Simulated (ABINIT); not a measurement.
The system is CsCaF3.

```
Cs Ca F
1.0
     4.52053    0.00000    0.00000
     0.00000    4.52053    0.00000
     0.00000    0.00000    4.52053
Cs Ca F
1 1 3
Direct
  0.00000 0.00000 0.00000
  0.50000 0.50000 0.50000
  0.50000 0.50000 0.00000
  0.50000 0.00000 0.50000
  0.00000 0.50000 0.50000
```

The cell comes from a database or a generator and needn't be the stable form of this composition.

```yaml
Program: ABINIT 10.8.3 (patched build)
Task: relaxation of cell and atoms
Functional: LDA
Potentials_or_basis: PseudoDojo NC SR LDA v0.4.1 standard
Cutoff: 1143 eV
k_mesh: 4 × 4 × 4
Occupations: fermi-dirac, width 0.05 eV
Spin: no spin polarisation
```

At the start: pressure -4.2 GPa; volume 18.48 Å³/atom.

How do energy, volume and symmetry change on relaxing?

Over 5 steps the energy falls by 19.9 meV/atom and the volume is 17.08 Å³/atom (-7.6 %); space group Pm-3m (No. 221, to 0.05 Å).

Step by step:
| step | energy change (eV) | largest force (eV/Å) | pressure (GPa) | volume (Å³) |
| --- | --- | --- | --- | --- |
| 1 | 0.0000 | 0.0000 | -4.22 | 92.38 |
| 2 | -0.0292 | 0.0000 | -3.64 | 91.19 |
| 3 | -0.0981 | 0.0000 | 0.61 | 84.59 |
| 4 | -0.0995 | 0.0000 | -0.07 | 85.47 |
| 5 | -0.0996 | 0.0000 | 0.00 | 85.38 |

Final structure:
```
Cs Ca F
1.0
     4.40339    0.00000    0.00000
     0.00000    4.40339    0.00000
     0.00000    0.00000    4.40339
Cs Ca F
1 1 3
Direct
  0.00000 0.00000 0.00000
  0.50000 0.50000 0.50000
  0.50000 0.50000 0.00000
  0.50000 0.00000 0.50000
  0.00000 0.50000 0.50000
```

The LDA cell relaxation behind this (5 atoms in its input) took 6.9 min (wall time) on one thread of Arm Neoverse V2. The command was `abinit run.abi > log 2>&1`. The host was shared with other jobs, which can slow a run.
